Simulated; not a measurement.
# GaSe (R3m): a series of runs

Runs on GaSe. Level: PBE. Tasks: single point.

Everything below comes from runs of the program. Logs are shortened: lines on timing, memory, paths and dates and some standing lists are left out, and cuts for length are marked.

## (1) The structure

It takes space group R3m (No. 160, trigonal). The conventional cell has a = 3.774 Å, b = 3.774 Å, c = 26.114 Å, α = 90.00°, β = 90.00°, γ = 120.00°. Se (site symmetry 3m) has 3 Ga at 2.47 Å as nearest neighbours. Around Se (site symmetry 3m) lie 3 Ga at 2.47 Å. Ga (site symmetry 3m) has 1 Ga at 2.44 Å and 3 Se at 2.47 Å as nearest neighbours. Around Ga (site symmetry 3m) lie 1 Ga at 2.44 Å and 3 Se at 2.47 Å.

Measurements of this composition are mostly on another form, of space group No. 187.

## (2) Single point, PBE

File input.yaml:

```yaml
crystal:
  lattice:
    - [1.8870902652, 1.0895120726, 8.7046986292]
    - [-1.8870902652, 1.0895120726, 8.7046986292]
    - [0.0, -2.1790241452, 8.7046986292]
  atoms:
    - { symbol: Se, position: [0.57597467, 0.57597467, 0.57597467] }
    - { symbol: Se, position: [0.75767237, 0.75767237, 0.75767237] }
    - { symbol: Ga, position: [0.95353952, 0.95353952, 0.95353952] }
    - { symbol: Ga, position: [0.04681344, 0.04681344, 0.04681344] }
hamiltonian:
  xc: pbe
  pseudopotentials: { kind: paw }
kpoints:
  mp_grid: { grid: [8, 8, 8] }
scf:
  occupations: { method: gaussian, width: 0.023 }
output:
  forces: true
  stress: true
  eigenvalues: true
```

Potentials or basis: built-in PAW.

Run with:

```bash
> dft run input.yaml --threads 2 --pin off --max-ram 5632MiB --backend cpu --events-out ev --progress --plain --runs-dir out
```

The program printed:

```text
Warning: RAYON_NUM_THREADS=2 ignored (pool sized by the plan → 2); use --threads N
basis.fft_grid_basis auto: the FFT boxes are laid along the combinations [[1, 0, -1], [0, 1, -1], [0, 0, 1]] of the cell's own vectors, 3.774, 3.774 and 8.973 Å long. The dense box has 27×27×60 points. Along the cell's own vectors, as sized, it would have 60×60×60, 4.94 times as many. Of the 6 symmetry operations that the crystal satisfies within crystal.symmetry.tolerance (time reversal apart; of a slab, those that keep its plane) the dense box along the cell's own vectors carries 6, and the one as laid loses 4 of those. basis.fft_grid_basis: typed keeps the cell's own vectors: state it where this run's energies or levels are differenced outside the engine with another run's, or held beside a run that keeps those vectors.
Engine: dft, x86_64-unknown-linux-gnu
Pseudopotentials: kind: paw
Pseudopotential: Se, paw, valence charge 16, recommended cutoff 420 eV (normal), Se.paw
Pseudopotential: Ga, paw, valence charge 13, recommended cutoff 420 eV (normal), Ga.paw
Functional definition: PBE
  parameter kappa = 0.804
  parameter beta = 0.06672455060314922
  exchange = pbe_x(kappa = kappa, mu = beta*pi^2/3)
  correlation = pbe_c(beta = beta)
Crystal: 4 atoms, lattice volume = 107.382 Å³
Basis set: ecut = 420 eV, 2111 PW (Γ), FFT grids on a1−a3, a2−a3, a3, exchange–correlation on 54×54×120 points (8 copies of the dense FFT grid, shifted against one another)
Bands: 35, of which v1, the nominal top of the filled ones, is band 29 counted from 1 (28 counted from 0)
Symmetry: 6 space group operations
Space group: R3m (ITA 160), of the structure as read, at distance tolerance 4.8e-5 Å
k-points: 65 of 512 (time reversal used)
Non-local potential: Se, projectors of the file, l = 0: 2, l = 1: 2, l = 2: 3, l = 3: 1
Non-local potential: Ga, projectors of the file, l = 0: 2, l = 1: 2, l = 2: 3, l = 3: 1
PAW form: soft (Blöchl's): semilocal exchange-correlation on the pseudo side does not see the compensation charge
PAW one-centre angular grid: Se, 590 points (default); XC on 64 Gauss nodes
PAW one-centre angular grid: Ga, 590 points (default); XC on 64 Gauss nodes
Initial density: superposition of atomic densities (neutral atoms: chi_scale 0, normalization atom), corrected by the library's trained network
Initial wavefunctions: pseudopotential atomic-orbital guess
Functional: x = pbe(κ = 0.804, μ = 0.2195149727645171), c = pbe(β = 0.06672455060314922)
SCF iter   1: F=—  HF=-18506.553508 eV  |F-HF|=—  |Δ(HF+E_count)|=         —  Δρ=1.72e-3  dr2=2.49e-3  ethr=1.77e-3  ⟨swp⟩=6.2  Hψ=8707  notcnv=0
preconditioner: auto → Resta (q_TF=auto, 2.462 Å⁻¹)  ε∞=3.3  [insulator: Δε(μ)=1.341 eV  Ē_g=14.588 eV  σ=0.023 eV  W_gap=1.00  n_scr=30 (ndim 8)  ℏωp=22.1 eV  f_vac=0.184  D(μ)=0.00/eV (n_scr^D=0)  ε∞_Penn≈3.3]
SCF iter   2: F=—  HF=-18506.551947 eV  |F-HF|=—  |Δ(HF+E_count)|=   1.56e-3  Δρ=9.93e-4  dr2=8.09e-4  ethr=4.30e-6  ⟨swp⟩=2.1  Hψ=4715  notcnv=0  defer=31
SCF iter   3: F=—  HF=-18506.551911 eV  |F-HF|=—  |Δ(HF+E_count)|=   3.51e-5  Δρ=4.14e-4  dr2=1.49e-4  ethr=1.39e-6  ⟨swp⟩=2.0  Hψ=3440  notcnv=0
automatic band count: iteration 3 solves 34 bands in place of 35: the levels show a gap, and the empty bands left out lie too high to hold charge; the band table lists the bands solved (type scf.n_extra_bands for more)
SCF iter   4: F=—  HF=-18506.551951 eV  |F-HF|=—  |Δ(HF+E_count)|=   3.91e-5  Δρ=1.34e-4  dr2=1.22e-5  ethr=2.56e-7  ⟨swp⟩=2.0  Hψ=3360  notcnv=0
SCF iter   5: F=—  HF=-18506.551977 eV  |F-HF|=—  |Δ(HF+E_count)|=   2.64e-5  Δρ=4.89e-5  dr2=2.78e-6  ethr=2.10e-8  ⟨swp⟩=2.0  Hψ=4090  notcnv=0
SCF iter   6: F=—  HF=-18506.551979 eV  |F-HF|=—  |Δ(HF+E_count)|=   2.13e-6  Δρ=1.53e-5  dr2=4.23e-7  ethr=4.80e-9  ⟨swp⟩=2.0  Hψ=3440  notcnv=0
SCF iter   7: F=-18506.551980 eV  HF=-18506.551979 eV  |F-HF|=3.03e-8  |Δ(HF+E_count)|=   4.21e-7  Δρ=3.69e-6  dr2=1.59e-8  ethr=1.72e-10  ⟨swp⟩=6.1  Hψ=10591  notcnv=0
SCF 1 converged in 7 iterations: F = -18506.551980 eV  dr2 = 1.59e-8
SCF converged after 7 iterations
Free energy (F): -18506.551980 eV
Harris-Foulkes:  -18506.551979 eV  (|F-HF|=3.03e-8)
Internal energy: -18506.551980 eV  (E = F + TS)
E sigma→0 (E₀):  -18506.551980 eV
Fermi energy:    6.563722 eV
--- Per-component energies (eV) ---
  E_band       = -993.585402
  E_kinetic    = 467.960308
  E_local      = -10436.704760  (includes V_loc(G=0)·N_el)
  E_nonlocal   = -342.370809
  E_hartree    = 5006.486120
  E_xc         = -346.378158
  E_vxc        = -311.902002  (∫ρ·V_xc dr)
  E_paw        = -7799.698736  (= ΣΔE_a)
  E_vpaw       = -383.545632  (= ΣTr[D̂ρ^β])
  E_aug_tail   = -0.001390  (compensation charges beyond the density's cutoff)
  E_ewald      = -5055.844555
  E_smearing   = -0.000000  (= −TS)
  E_closure    = -0.000000  (closes the sum)
  Σ components = -18506.551980   (vs F -18506.551980, Δ=0.00e0)
--- Forces (eV/Å), atoms counted from 1 ---
  atom   1  Se     0.00000000    -0.00000000    -0.27208676
  atom   2  Se     0.00000000    -0.00000000     0.27935639
  atom   3  Ga     0.00000000     0.00000000     0.06179018
  atom   4  Ga     0.00000000     0.00000000    -0.06906012
  max |Σ_I F_I| component: 3.07e-7 eV/Å
--- Stress (GPa, compression-positive) ---
        1.885761       0.000000       0.000000
        0.000000       1.885761      -0.000000
        0.000000      -0.000000       1.887157
  P = ⅓ Tr σ = 1.8862 GPa (18.862 kbar)
--- Band table (eV; the first three rows and the last of 65) ---
  k-point 0: bands = ["-41.4514", "-41.4514", "-41.4486", "-41.4486", "-41.4057", "-41.4057", "-41.4032", "-41.4032", "-41.3895", "-41.3871", "-8.8894", "-8.7619", "-8.7619", "-8.7009", "-8.7009", "-8.6989", "-8.6989", "-8.5490", "-8.5423", "-8.5423", "-7.8847", "-7.6021", "-0.6451", "2.3968", "4.8698", "4.8698", "4.9794", "4.9794", "5.0049", "7.8149", "8.4390", "10.2307", "10.2307", "11.6251"]
  k-point 1: bands = ["-41.4514", "-41.4513", "-41.4486", "-41.4485", "-41.4057", "-41.4057", "-41.4033", "-41.4032", "-41.3894", "-41.3871", "-8.8919", "-8.8007", "-8.7600", "-8.7472", "-8.7020", "-8.6957", "-8.6939", "-8.5753", "-8.5434", "-8.4949", "-7.7045", "-7.4448", "-0.5608", "2.2564", "3.7278", "4.1403", "4.6181", "4.7547", "5.2482", "8.5444", "9.0157", "9.8628", "10.5120", "11.2609"]
  k-point 2: bands = ["-41.4514", "-41.4511", "-41.4486", "-41.4483", "-41.4058", "-41.4057", "-41.4033", "-41.4033", "-41.3893", "-41.3869", "-8.9170", "-8.8436", "-8.8228", "-8.7574", "-8.7089", "-8.6837", "-8.6786", "-8.5863", "-8.5461", "-8.4558", "-7.2549", "-7.0401", "-0.4974", "1.3710", "2.4074", "3.6057", "4.1138", "4.2929", "5.2116", "8.1736", "8.6359", "10.5553", "10.8971", "10.9215"]
  k-point 64: bands = ["-41.4514", "-41.4514", "-41.4486", "-41.4486", "-41.4057", "-41.4057", "-41.4032", "-41.4032", "-41.3895", "-41.3871", "-8.8893", "-8.7619", "-8.7619", "-8.7009", "-8.7009", "-8.6989", "-8.6989", "-8.5515", "-8.5423", "-8.5423", "-7.8399", "-7.6503", "-0.5063", "1.9284", "4.8476", "4.8476", "5.0034", "5.0034", "5.8935", "7.2339", "8.4308", "10.2130", "10.2130", "11.6527"]
```

Wall time 10 s (2 threads of Intel Xeon at 2.70GHz, shared host); peak memory 0.49 GiB.

What came out:

| Quantity | Value |
| --- | --- |
| Free energy | -18506.5520 eV |
| Pressure | 1.9 GPa |
| Largest force | 0.279 eV/Å |
| Band gap on the k mesh | 1.34 eV, direct |

Forces in eV/Å, atoms in the order of the input:
```
Se   0.000  0.000 -0.272
Se   0.000  0.000  0.279
Ga   0.000  0.000  0.062
Ga   0.000  0.000 -0.069
```

Levels at points of the mesh, in eV from the valence-band top:
```
              k point  band 26  band 27  band 28  band 29  band 30  band 31  band 32  band 33
   (0.00, 0.00, 0.00)    -1.02    -0.91    -0.91    -0.89     1.92     2.55     4.34     4.34
  (0.00, 0.00, -0.50)    -2.35    -2.13    -2.05    -1.72     1.78     2.07     4.12     4.18
 (0.00, -0.50, -0.50)    -2.39    -2.22    -2.08    -1.63     1.73     2.09     3.92     4.17
(-0.50, -0.50, -0.50)    -1.05    -0.89    -0.89     0.00     1.34     2.54     4.32     4.32
```

## (3) Single point, PBE

Changes to input.yaml since step 2:

```diff
@@ -16,3 +16,3 @@
 scf:
-  occupations: { method: gaussian, width: 0.023 }
+  occupations: { method: gaussian, width: 0.024 }
 output:
```

Potentials or basis: built-in PAW.

Run with:

```bash
> dft run input.yaml --threads 2 --pin off --max-ram 5632MiB --backend cpu --events-out ev --progress --plain --runs-dir out
```

Run time: 9.3 s. Hardware: 2 threads of Intel Xeon at 2.70GHz, shared host; peak memory 0.49 GiB.

The run converged. Its results:

- Free energy: -18506.5520 eV
- Pressure: 1.9 GPa
- Largest force: 0.279 eV/Å
- Band gap on the k mesh: 1.34 eV, direct

Forces on the atoms (eV/Å):
```
Se   0.000  0.000 -0.272
Se   0.000  0.000  0.279
Ga   0.000  0.000  0.062
Ga   0.000  0.000 -0.069
```

Levels at points of the mesh, in eV from the valence-band top:
| k point | band 25 | band 26 | band 27 | band 28 | band 29 | band 30 | band 31 | band 32 | band 33 | band 34 |
| --- | --- | --- | --- | --- | --- | --- | --- | --- | --- | --- |
| (0.00, 0.00, 0.00) | -1.02 | -1.02 | -0.91 | -0.91 | -0.89 | 1.92 | 2.55 | 4.34 | 4.34 | 5.73 |
| (0.00, 0.00, -0.50) | -3.50 | -2.35 | -2.13 | -2.05 | -1.72 | 1.78 | 2.07 | 4.12 | 4.18 | 5.06 |
| (0.00, -0.50, -0.50) | -3.41 | -2.39 | -2.22 | -2.08 | -1.63 | 1.73 | 2.09 | 3.92 | 4.17 | 4.92 |
| (-0.50, -0.50, -0.50) | -1.05 | -1.05 | -0.89 | -0.89 | 0.00 | 1.34 | 2.54 | 4.32 | 4.32 | 5.76 |

A k mesh can miss the band edges. PBE gaps usually lie below the measured ones, often by a third to a half.

## (4) Single point, PBE

Changes to input.yaml since step 3:

```diff
@@ -16,3 +16,3 @@
 scf:
-  occupations: { method: gaussian, width: 0.024 }
+  occupations: { method: gaussian, width: 0.025 }
 output:
```

Run with:

```bash
> dft run input.yaml --threads 2 --pin off --max-ram 5632MiB --backend cpu --events-out ev --progress --plain --runs-dir out
```

Wall time 8.7 s (2 threads of Intel Xeon at 2.70GHz, shared host); peak memory 0.49 GiB.

Results (log left out):

| Item | Value |
| --- | --- |
| Free energy | -18506.5520 eV |
| Pressure | 1.9 GPa |
| Largest force | 0.279 eV/Å |
| Band gap on the k mesh | 1.34 eV, direct |

Forces in eV/Å, atoms in the order of the input:
```
Se   0.000  0.000 -0.272
Se   0.000  0.000  0.279
Ga   0.000  0.000  0.062
Ga   0.000  0.000 -0.069
```

Levels at points of the mesh, in eV from the valence-band top:
| k point | band 26 | band 27 | band 28 | band 29 | band 30 | band 31 | band 32 | band 33 |
| --- | --- | --- | --- | --- | --- | --- | --- | --- |
| (0.00, 0.00, 0.00) | -1.02 | -0.91 | -0.91 | -0.89 | 1.92 | 2.55 | 4.34 | 4.34 |
| (0.00, 0.00, -0.50) | -2.35 | -2.13 | -2.05 | -1.72 | 1.78 | 2.07 | 4.12 | 4.18 |
| (0.00, -0.50, -0.50) | -2.39 | -2.22 | -2.08 | -1.63 | 1.73 | 2.09 | 3.92 | 4.17 |
| (-0.50, -0.50, -0.50) | -1.05 | -0.89 | -0.89 | 0.00 | 1.34 | 2.54 | 4.32 | 4.32 |

A k mesh can miss the band edges. A hybrid or GW would open this gap; PBE tends to underestimate it.

## (5) Single point, PBE

Changes to input.yaml since step 4:

```diff
@@ -16,3 +16,3 @@
 scf:
-  occupations: { method: gaussian, width: 0.025 }
+  occupations: { method: gaussian, width: 0.026 }
 output:
```

Potentials or basis: built-in PAW.

Run with:

```bash
> dft run input.yaml --threads 2 --pin off --max-ram 5632MiB --backend cpu --events-out ev --progress --plain --runs-dir out
```

The program printed:

```text
Warning: RAYON_NUM_THREADS=2 ignored (pool sized by the plan → 2); use --threads N
basis.fft_grid_basis auto: the FFT boxes are laid along the combinations [[1, 0, -1], [0, 1, -1], [0, 0, 1]] of the cell's own vectors, 3.774, 3.774 and 8.973 Å long. The dense box has 27×27×60 points. Along the cell's own vectors, as sized, it would have 60×60×60, 4.94 times as many. Of the 6 symmetry operations that the crystal satisfies within crystal.symmetry.tolerance (time reversal apart; of a slab, those that keep its plane) the dense box along the cell's own vectors carries 6, and the one as laid loses 4 of those. basis.fft_grid_basis: typed keeps the cell's own vectors: state it where this run's energies or levels are differenced outside the engine with another run's, or held beside a run that keeps those vectors.
[... 9 set-up lines as earlier in the session ...]
Crystal: 4 atoms, lattice volume = 107.382 Å³
Basis set: ecut = 420 eV, 2111 PW (Γ), FFT grids on a1−a3, a2−a3, a3, exchange–correlation on 54×54×120 points (8 copies of the dense FFT grid, shifted against one another)
[... 44 lines left out ...]
--- Forces (eV/Å), atoms counted from 1 ---
  atom   1  Se     0.00000000    -0.00000000    -0.27208428
  atom   2  Se     0.00000000    -0.00000000     0.27935379
  atom   3  Ga     0.00000000     0.00000000     0.06178965
  atom   4  Ga     0.00000000     0.00000000    -0.06905952
  max |Σ_I F_I| component: 3.66e-7 eV/Å
--- Stress (GPa, compression-positive) ---
        1.885759       0.000000      -0.000000
        0.000000       1.885759      -0.000000
       -0.000000      -0.000000       1.887155
  P = ⅓ Tr σ = 1.8862 GPa (18.862 kbar)
--- Band table (eV; the first three rows and the last of 65) ---
  k-point 0: bands = ["-41.4514", "-41.4514", "-41.4487", "-41.4487", "-41.4057", "-41.4057", "-41.4033", "-41.4033", "-41.3895", "-41.3871", "-8.8894", "-8.7619", "-8.7619", "-8.7009", "-8.7009", "-8.6989", "-8.6989", "-8.5490", "-8.5423", "-8.5423", "-7.8847", "-7.6021", "-0.6451", "2.3968", "4.8698", "4.8698", "4.9794", "4.9794", "5.0049", "7.8149", "8.4390", "10.2307", "10.2307", "11.6251"]
  k-point 1: bands = ["-41.4514", "-41.4513", "-41.4487", "-41.4486", "-41.4057", "-41.4057", "-41.4033", "-41.4033", "-41.3894", "-41.3871", "-8.8919", "-8.8006", "-8.7600", "-8.7472", "-8.7020", "-8.6957", "-8.6938", "-8.5753", "-8.5434", "-8.4948", "-7.7045", "-7.4448", "-0.5608", "2.2564", "3.7278", "4.1403", "4.6181", "4.7547", "5.2482", "8.5444", "9.0157", "9.8628", "10.5120", "11.2609"]
  k-point 2: bands = ["-41.4514", "-41.4511", "-41.4486", "-41.4483", "-41.4058", "-41.4057", "-41.4034", "-41.4033", "-41.3893", "-41.3869", "-8.9170", "-8.8436", "-8.8228", "-8.7574", "-8.7089", "-8.6837", "-8.6786", "-8.5863", "-8.5461", "-8.4558", "-7.2549", "-7.0401", "-0.4974", "1.3710", "2.4074", "3.6057", "4.1138", "4.2929", "5.2116", "8.1736", "8.6359", "10.5553", "10.8971", "10.9216"]
  k-point 64: bands = ["-41.4514", "-41.4514", "-41.4487", "-41.4487", "-41.4057", "-41.4057", "-41.4033", "-41.4033", "-41.3895", "-41.3871", "-8.8893", "-8.7619", "-8.7619", "-8.7009", "-8.7009", "-8.6989", "-8.6989", "-8.5515", "-8.5423", "-8.5423", "-7.8399", "-7.6503", "-0.5063", "1.9284", "4.8476", "4.8476", "5.0034", "5.0034", "5.8935", "7.2339", "8.4308", "10.2130", "10.2130", "11.6527"]
```

Wall time 9.7 s (2 threads of Intel Xeon at 2.70GHz, shared host); peak memory 0.49 GiB.

Results:

| Item | Value |
| --- | --- |
| Free energy | -18506.5520 eV |
| Pressure | 1.9 GPa |
| Largest force | 0.279 eV/Å |
| Band gap on the k mesh | 1.34 eV, direct |

Forces in eV/Å, atoms in the order of the input:
```
Se   0.000  0.000 -0.272
Se   0.000  0.000  0.279
Ga   0.000  0.000  0.062
Ga   0.000  0.000 -0.069
```

Levels at points of the mesh, in eV from the valence-band top:
| k point | band 25 | band 26 | band 27 | band 28 | band 29 | band 30 | band 31 | band 32 | band 33 | band 34 |
| --- | --- | --- | --- | --- | --- | --- | --- | --- | --- | --- |
| (0.00, 0.00, 0.00) | -1.02 | -1.02 | -0.91 | -0.91 | -0.89 | 1.92 | 2.55 | 4.34 | 4.34 | 5.73 |
| (0.00, 0.00, -0.50) | -3.50 | -2.35 | -2.13 | -2.05 | -1.72 | 1.78 | 2.07 | 4.12 | 4.18 | 5.06 |
| (0.00, -0.50, -0.50) | -3.41 | -2.39 | -2.22 | -2.08 | -1.63 | 1.73 | 2.09 | 3.92 | 4.17 | 4.92 |
| (-0.50, -0.50, -0.50) | -1.05 | -1.05 | -0.89 | -0.89 | 0.00 | 1.34 | 2.54 | 4.32 | 4.32 | 5.76 |

## (6) Overview

| smearing | gap on the mesh (eV) | pressure (GPa) | largest force (eV/Å) |
| --- | --- | --- | --- |
| gaussian 0.023 eV | 1.34 | 1.9 | 0.28 |
| gaussian 0.024 eV | 1.34 | 1.9 | 0.28 |
| gaussian 0.025 eV | 1.34 | 1.9 | 0.28 |
| gaussian 0.026 eV | 1.34 | 1.9 | 0.28 |

Alike in all rows: task single point; level PBE; potentials or basis built-in PAW; no spin polarisation; cell as given; k mesh 8 × 8 × 8; cutoff (eV) 420.

On the cell as given the gap runs from 1.34 eV (PBE) to 1.34 eV (PBE).

Absolute energies hang on the potentials; compare differences alone.
